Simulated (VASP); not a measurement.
**ZnO: atomic charges with PBE**

Crystal: ZnO.

```
CELL_PARAMETERS angstrom
-0.07796 2.16006 2.18026
2.15978 -0.11036 2.21267
2.12371 2.15640 -0.07429
ATOMIC_POSITIONS crystal
Zn 0.98459 0.01686 0.97811
O 0.51541 0.48314 0.52189
```

The cell comes from a database or a generator and needn't be the stable form of this composition.

The cell isn't the ideal one: all atoms moved at random, sigma 0.1 Å a component, cell strained at random, sigma 0.03.

| Quantity | Value |
| --- | --- |
| Program | VASP 6.6.1 |
| Task | atomic charges |
| Functional | PBE |
| Potentials or basis | VASP PAW PBE potentials, release 64 (Zn, O) |
| Cutoff | 520 eV |
| k mesh | 10 × 10 × 10 |
| Occupations | gaussian, width 0.02 eV |
| Spin | no spin polarisation |
| Further INCAR settings | ALGO = Normal; EDIFF = 1e-07 |

```
Pressure                                              : -6.1 GPa
Largest force                                         : 0.272 eV/Å
Band gap on the k mesh                                : 0.41 eV, indirect (least direct gap 1.13 eV)
Valence electrons inside the program's atomic spheres : Zn 10.62; O 4.95
```

Forces on the atoms (eV/Å):
```
Zn   0.013  0.272 -0.007
O   -0.013 -0.272  0.007
```

Stress tensor (GPa, compression positive):
```
-7.57  3.97  1.21
 3.97 -2.46  3.45
 1.21  3.45 -8.39
```

Levels at points of the mesh, in eV from the valence-band top:
| k point | band 6 | band 7 | band 8 | band 9 | band 10 | band 11 | band 12 | band 13 |
| --- | --- | --- | --- | --- | --- | --- | --- | --- |
| (0.00, 0.00, 0.00) | -4.60 | -1.21 | -1.05 | -0.72 | 0.41 | 16.30 | 16.62 | 17.39 |
| (0.50, 0.00, 0.00) | -4.46 | -3.64 | -0.16 | -0.02 | 5.32 | 8.05 | 12.14 | 13.18 |
| (0.00, 0.50, 0.00) | -4.47 | -3.71 | -0.09 | 0.00 | 5.53 | 7.85 | 12.58 | 13.39 |
| (0.50, 0.50, 0.00) | -4.35 | -4.17 | -2.49 | -1.90 | 3.73 | 9.85 | 11.00 | 14.35 |
| (0.00, 0.00, 0.50) | -4.44 | -3.60 | -0.10 | -0.04 | 5.32 | 8.08 | 12.40 | 12.66 |
| (0.50, 0.00, 0.50) | -4.34 | -4.15 | -2.50 | -2.19 | 3.78 | 10.05 | 11.09 | 14.19 |
| (0.00, 0.50, 0.50) | -4.34 | -4.13 | -2.54 | -2.01 | 3.74 | 10.15 | 10.71 | 14.15 |
| (0.50, 0.50, 0.50) | -4.41 | -3.43 | -0.22 | -0.10 | 4.97 | 8.57 | 11.47 | 11.83 |

Wall time 2.3 min on 1 thread of Intel(R) Xeon(R) Platinum 8488C (Sapphire Rapids), on a shared host, peak memory 0.26 GiB.

A k mesh can miss the band edges.
